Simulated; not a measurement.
## Strain and the gap of NiS2 (R-3m)

A 3-atom cell of NiS2 (R-3m) from a materials database, relaxed with r2SCAN+rVV10. The symmetry is R-3m (No. 166, trigonal); conventional cell a = 3.304 Å, c = 17.653 Å, 18.54 Å³ an atom. Ni has 6 S at 2.24 Å; S has 3 Ni at 2.24 Å.

The axes x, y and z are those of this cell:
```
CELL_PARAMETERS angstrom
1.65177 0.95365 5.88427
-1.65177 0.95365 5.88427
0.00000 -1.90730 5.88427
ATOMIC_POSITIONS crystal
Ni 0.00000 0.00000 0.00000
S 0.59967 0.59967 0.59967
S 0.40033 0.40033 0.40033
```

Unstrained: HSE06 gives an indirect gap of 0.527 eV, from Γ–S₀ (0.28 of the way from Γ) to k = (0.174, 0.417, 0.417); the least direct gap is 1.062 eV at Γ–F (0.40 of the way from Γ). Meshes: HSE06 6×6×6. Strains are changes of length per length, and xy shears are angles. After each strain the atoms were relaxed again with r2SCAN+rVV10 in this cell and within any symmetry left, so distortions that break it or need a larger cell weren't tested; points keep the names that they have in the unstrained zone. The values are computed, spin-unpolarised, and not measurements.

Changes of the least gap in eV (an overlap counts as a negative gap):
```tsv
strain	volume change (%)	space group	HSE06
uniaxial +1.92 % along x	+1.9	C2/m	-0.091
uniaxial +4.57 % along z	+4.6	R-3m	+0.285
isotropic -2.05 % on every length	-6.0	R-3m	-0.052
xy shear, engineering strain (angle) -0.72 %	0.0	P-1	-0.009
```

Uniaxial +1.92 % along x, other directions held. HSE06: the gap goes from 0.527 to 0.436 eV (-0.091 eV); the edges go from Γ–S₀ (0.28) → (0.174, 0.417, 0.417) to (-0.099, -0.026, 0.094) → (0.174, 0.417, 0.417).

Uniaxial +4.57 % along z, other directions held. HSE06: the gap goes from 0.527 to 0.812 eV (+0.285 eV); the edges go from Γ–S₀ (0.28) → (0.174, 0.417, 0.417) to Γ–S₀ (0.30) → (-0.419, -0.419, -0.180).

Isotropic -2.05 % on every length. HSE06: the gap goes from 0.527 to 0.475 eV (-0.052 eV); the edges go from Γ–S₀ (0.28) → (0.174, 0.417, 0.417) to Γ–S₀ (0.27) → Γ–S₀ (0.74).

Xy shear, engineering strain (angle) -0.72 %. HSE06: the gap goes from 0.527 to 0.518 eV (-0.009 eV); the edges go from Γ–S₀ (0.28) → (0.174, 0.417, 0.417) to (-0.096, 0.005, 0.099) → (0.419, 0.177, 0.419).

Where an edge lies off the special points, it is a point of the mesh or the k point where a search put PBE's edge or least direct gap, reused for the other functionals, whose own edges may lie a little apart.

Coordinates of k points refer to the reciprocal vectors of the primitive cell of the runs.

Cost: 5 timed runs behind this (HSE06 single point; inputs of 3 atoms) took 79 s to 2.1 min of wall time each (median 90 s), on 4 threads of Arm Neoverse V1. Launch command: `dft run input.yaml --threads 4 --pin off --max-ram 4608MiB --backend cpu --events-out ev --progress --plain --runs-dir out`. The hosts were shared, so the times are rough. The program was a development build.
